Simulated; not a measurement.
**Stiffness of compounds in space group P6_3/mmc**

Computed with DFT, LDA, all-electron LAPW, scalar-relativistic.

All compounds have space group P6_3/mmc with 4 atoms in the primitive cell. V0, B0 and B0′ come from third-order Birch–Murnaghan fits to pressures at five volumes, with shape and internal coordinates held; prototypes and MP cells needn't be known phases. No run is spin-polarised.

Spin–orbit coupling is left out, though it moves levels of the heavy atoms by tenths of an eV or more.

SbPt: Sb 2c (0.333 0.667 0.250), Pt 2a (0.000 0.000 0.000); shape as in a = 4.13 Å, b = 4.13 Å, c = 5.47 Å, α = 90.00°, β = 90.00°, γ = 120.00°; COD 1010041, reported; 11×11×8 mesh, smearing 0.08 eV; no spin
BiPt: Bi 2c (0.333 0.667 0.250), Pt 2a (0.000 0.000 0.000); shape as in a = 4.32 Å, b = 4.32 Å, c = 5.49 Å, α = 90.00°, β = 90.00°, γ = 120.00°; COD 9008911, reported; 9×9×6 mesh, smearing 0.05 eV; no spin
BiRh: Bi 2c (0.333 0.667 0.250), Rh 2a (0.000 0.000 0.000); shape as in a = 4.09 Å, b = 4.09 Å, c = 5.66 Å, α = 90.00°, β = 90.00°, γ = 120.00°; COD 9008914, reported; 12×12×7 mesh, smearing 0.03 eV; no spin
TePt: Te 2c (0.333 0.667 0.250), Pt 2a (0.000 0.000 0.000); shape as in a = 4.11 Å, b = 4.11 Å, c = 5.45 Å, α = 90.00°, β = 90.00°, γ = 120.00°; COD 1523756, reported; 9×9×6 mesh, smearing 0.05 eV; no spin
NbN: Nb 2c (0.333 0.667 0.250), N 2a (0.000 0.000 0.000); shape as in a = 2.97 Å, b = 2.97 Å, c = 5.54 Å, α = 90.00°, β = 90.00°, γ = 120.00°; COD 1539168, reported; 13×13×6 mesh, smearing 0.03 eV; no spin

| compound | V0 (Å³/atom) | B0 (GPa) | B0′ |
| --- | --- | --- | --- |
| SbPt | 20.20 | ? | 5.0 |
| BiPt | ? | ? | 5.0 |
| BiRh | 20.14 | 143 | 5.2 |
| TePt | 20.99 | 145 | 5.0 |
| NbN | 10.26 | 358 | 4.3 |

(1) What belongs in the row "SbPt", column "B0 (GPa)"?

(2) What belongs in the row "BiPt", column "V0 (Å³/atom)"?

(3) What belongs in the row "BiPt", column "B0 (GPa)"?

Answers

(1) 150.

(2) 22.10.

(3) 132.

Cost: 45 timed runs behind this (inputs of 4 atoms) needed 46 s to 4.9 min of wall time each (median 2.3 min), on one thread of various Arm Neoverse and Intel Xeon processors. Launch command: `dft run input.yaml --threads 1 --pin off --max-ram 4096MiB --backend cpu --events-out ev --progress --plain --runs-dir out`. The hosts were shared, and the program was a development build.
